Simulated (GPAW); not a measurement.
Crystal: ZrSe2.

```xyz
3
Lattice="3.7980 0.0000 0.0000 -1.8990 3.2892 0.0000 0.0000 0.0000 6.1920" Properties=species:S:1:pos:R:3 pbc="T T T"
Zr    0.0000    0.0000    0.0000
Se    1.8990    1.0964    4.6440
Se    0.0000    2.1928    1.5480
```

| Property | Result |
| --- | --- |
| Program | GPAW 26.7.0 |
| Task | relaxation of cell and atoms |
| Functional | RPBE |
| Dispersion | D3(BJ) |
| Potentials or basis | the program's PAW data sets (release 1.2.1) made for this functional |
| Cutoff | 600 eV |
| Basis | pw |
| k mesh | 8 × 8 × 5 |
| Occupations | fermi-dirac, width 0.05 eV |
| Spin | no spin polarisation |

At the start: pressure -10.2 GPa; volume 25.78 Å³/atom.

**Question.** Where does the relaxation end?

**Answer.** Over 10 steps the energy falls by 332.8 meV/atom and the volume is 18.13 Å³/atom (-29.7 %); space group P-3m1 (No. 164, to 0.05 Å).

Step by step:
```tsv
step	energy change (eV)	largest force (eV/Å)	pressure (GPa)	volume (Å³)
1	0.0000	0.2674	-10.16	77.35
2	-0.1131	0.0329	-8.50	75.57
3	-0.3607	1.5337	1.00	67.55
4	-0.4189	1.4330	0.57	66.90
5	-0.8367	0.6199	-1.08	58.57
6	-0.8888	0.0460	-1.41	53.98
7	-0.9005	0.1079	-1.25	54.26
8	-0.9881	0.3317	0.25	55.39
9	-0.9976	0.0843	0.60	54.21
10	-0.9984	0.0170	0.13	54.39
```

Final structure:
```
Zr Se
1.0
     3.33365    0.00000    0.00000
    -1.66683    2.88703    0.00000
     0.00000    0.00000    5.65125
Zr Se
1 2
Direct
  0.00000 0.00000 0.00000
  0.66667 0.33333 0.69472
  0.33333 0.66667 0.30528
```

Caveat: the real-space grid changes only in steps as the cell moves; the volume moved by over 15 % at a fixed basis, so the end points are rough; the volume moved by -30 % from the deposited cell, more than functionals usually miss.

The RPBE+D3(BJ) cell relaxation behind this (3 atoms in its input) took 4.4 min of wall time on one thread of Intel Xeon at 2.7 GHz. The host was shared, so the time is rough.
